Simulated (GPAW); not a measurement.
A run of GPAW 26.7.0 is set up as follows.

Contents of run.py:

```python
from ase import Atoms
from ase.calculators.mixing import SumCalculator
from ase.filters import FrechetCellFilter
from ase.io import write
from ase.optimize import BFGS
from dftd3.ase import DFTD3
from gpaw import GPAW, PW, setup_paths

setup_paths.insert(0, '.')

atoms = Atoms(['Fe'],
              cell=[[0.0, 1.9417396906, 1.9651051623],
                    [1.4984397099, 0.0, 1.9651051623],
                    [1.4984397099, 1.9417396906, 0.0]],
              scaled_positions=[[0.0, 0.0, 0.0]],
              pbc=True)
atoms.set_initial_magnetic_moments([3.0])

calc = GPAW(mode=PW(600),
            xc='PBEsol',
            kpts={'size': (9, 9, 9), 'gamma': True},
            occupations={'name': 'fermi-dirac', 'width': 0.05},
            nbands=12,
            convergence={'density': 1e-05, 'forces': 0.0001},
            maxiter=150,
            txt='gpaw.txt')
atoms.calc = SumCalculator([calc, DFTD3(method='pbesol', damping='d3bj')])
opt = BFGS(FrechetCellFilter(atoms), trajectory='relax.traj', logfile='-')
done = opt.run(fmax=0.02, steps=60)
calc.write('gs.gpw')
write('result.traj', atoms)
print('Converged:', done)
print('Cell:', atoms.cell.cellpar().round(4))
print('Volume:', round(atoms.get_volume(), 4))
print(atoms.get_scaled_positions().round(5))
```

Potentials or basis: PAW data sets generated in the run's folder for this functional, pw.

Command:

```bash
$ gpaw-setup -f PBEsol Fe
$ OMP_NUM_THREADS=1 python run.py
```

Task: Predict the space group after relaxing (to 0.05 Å).

Result: Im-3m (No. 229).

Task: Estimate the dispersion energy per atom.

Result: -0.352 eV.

Task: What does it give for the relaxed volume?

Result: 10.71 Å³/atom.

Step by step:
```tsv
step	energy change (eV)	largest force (eV/Å)	pressure (GPa)	volume (Å³)
1	0.0000	0.0000	-13.06	11.44
2	-0.0311	0.0000	-5.79	10.99
3	-0.0423	0.0000	3.47	10.58
4	-0.0461	0.0000	2.44	10.62
5	-0.0543	0.0000	-0.22	10.72
6	-0.0548	0.0000	-0.05	10.72
7	-0.0548	0.0000	-0.02	10.72
8	-0.0549	0.0000	0.01	10.71
```

Caveat: each step starts from the last one's moments, so a moment once lost doesn't come back; the real-space grid changes only in steps as the cell moves; pairwise dispersion overbinds metals, which lowers pressure and volume.

Timing: the PBEsol+D3(BJ) cell relaxation behind this needed 2.3 min of wall time on one thread of Arm Neoverse V2. The host was shared with other jobs, which can slow a run.
